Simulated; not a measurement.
Input of a run:

File input.yaml:

```yaml
crystal:
  lattice:
    - [6.6065, 0.0, 0.0]
    - [-3.2505440691, 5.881070261, 0.0]
    - [-1.7331874072, -1.2020717223, 6.3879812794]
  atoms:
    - { symbol: Re, position: [0.2526, 0.6973, 0.5057] }
    - { symbol: Re, position: [0.7474, 0.3027, 0.4943] }
    - { symbol: Re, position: [0.6962, 0.698, 0.5063] }
    - { symbol: Re, position: [0.3038, 0.302, 0.4937] }
    - { symbol: Se, position: [0.0107, 0.8779, 0.2911] }
    - { symbol: Se, position: [0.9893, 0.1221, 0.7089] }
    - { symbol: Se, position: [0.017, 0.638, 0.778] }
    - { symbol: Se, position: [0.983, 0.362, 0.222] }
    - { symbol: Se, position: [0.5125, 0.64, 0.7772] }
    - { symbol: Se, position: [0.4875, 0.36, 0.2228] }
    - { symbol: Se, position: [0.5107, 0.8779, 0.2911] }
    - { symbol: Se, position: [0.4893, 0.1221, 0.7089] }
hamiltonian:
  xc: rpbe
  pseudopotentials: { kind: paw }
kpoints:
  mp_grid: { grid: [5, 5, 4] }
  band_path:
    path:
      - [[0.0, 0.0, -0.5], [0.0, 0.0, 0.0], [0.0, 0.5, 0.0]]
      - [[0.0, 0.5, -0.5], [0.0, 0.0, 0.0], [0.5, -0.5, 0.0]]
      - [[0.5, -0.5, -0.5], [0.0, 0.0, 0.0], [0.5, 0.0, 0.0]]
      - [[0.5, 0.0, -0.5], [0.0, 0.0, 0.0]]
    npoints: 10
scf:
  occupations: { method: fermi_dirac, width: 0.05 }
  n_extra_bands: 30
output:
  forces: true
  stress: true
  eigenvalues: true
  fatbands: false
  write_density: true
  write_potential: true
  elf: true
  volumetric_format: npy
```

Potentials or basis: built-in PAW.

Run with:

```console
$ dft run input.yaml --threads 4 --pin off --max-ram 11264MiB --backend cpu --events-out ev --progress --plain --runs-dir out
```

Task: Estimate the band gap along the path.

Result: 0.73 eV, indirect (least direct gap 0.95 eV).

Task: What does it give for the largest force?

Result: 3.067 eV/Å.

Task: Predict the pressure.

Result: 9.7 GPa.

Task: What does it give for the band gap on the k mesh?

Result: 0.74 eV, indirect (least direct gap 0.90 eV).

Forces on the atoms (eV/Å):
```
Re  -1.305 -0.937 -0.965
Re   1.305  0.937  0.965
Re   1.598  0.987  0.175
Re  -1.598 -0.987 -0.175
Se   0.140 -0.562  0.345
Se  -0.140  0.562 -0.345
Se  -0.304  0.553 -0.691
Se   0.304 -0.553  0.691
Se   0.627 -0.972  2.840
Se  -0.627  0.972 -2.840
Se  -0.401  1.463 -1.825
Se   0.401 -1.463  1.825
```

Caveat: spin-orbit coupling is left out, which moves the levels of the heavy elements; the PAW data sets come from PBE, with cores solved anew for the run's functional, which leaves a small shift of forces and pressure; forces of over 1 eV/Å show positions far from the minimum, so gaps and moduli don't describe the material at rest. Expect the measured gap to be larger: semilocal functionals such as RPBE lack the derivative discontinuity.

Time and hardware: the RPBE band structure behind this (12 atoms in its input) took 73 s of wall time on 4 threads of Intel Xeon at 2.5 GHz (Skylake/Cascade Lake), with a peak memory of 2 GiB. The host was shared, so the time is rough. The program was a development build.
